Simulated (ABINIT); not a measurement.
A run of ABINIT 10.8.3 (patched build):

File run.abi:

```
# Pseudopotentials
pp_dirpath "./"
pseudos "Bi.upf, Cl.upf, O.upf"

# Structure
acell 3.88551 3.88551 7.3489 Angstrom
rprim
     1.0000000000     0.0000000000     0.0000000000
     0.0000000000     1.0000000000     0.0000000000
     0.0000000000     0.0000000000     1.0000000000
ntypat 3
znucl 83 17 8
natom 6
typat 1 1 2 2 3 3
xred
     0.0000000000     0.5000000000     0.6709600000
     0.5000000000     0.0000000000     0.3290400000
     0.5000000000     0.0000000000     0.8528000000
     0.0000000000     0.5000000000     0.1472000000
     0.5000000000     0.5000000000     0.5000000000
     0.0000000000     0.0000000000     0.5000000000

# Plane-wave basis
ecut 35.0

# k points
kptopt 1
ngkpt 5 5 3
nshiftk 1
shiftk 0.0 0.0 0.0

# Exchange and correlation
ixc 7

# Bands and occupations
nband 34
occopt 3
tsmear 0.05 eV

# SCF cycle
nstep 100
tolvrs 1.0e-10

# Output
iomode 3
prtwf 0
prtden 0
prteig 0
prtebands 0
prtvol 2
```

Potentials or basis: PseudoDojo NC SR LDA v0.4.1 standard.

Command:

```console
$ mpirun --bind-to none -np 4 abinit run.abi > log 2>&1
```

Hardware: 4 MPI ranks on Intel(R) Xeon(R) Platinum 8259CL CPU @ 2.50GHz (Skylake/Cascade Lake) (shared host).

**Question.** How long does it take, and how much memory?

**Answer.** Run time: 62 s on 4 MPI ranks on Intel(R) Xeon(R) Platinum 8259CL CPU @ 2.50GHz (Skylake/Cascade Lake) (shared host), peak memory 0.36 GiB a rank. Counts: scf iterations 13, mpi ranks 4, k points 12, bands 34, plane waves 7422.
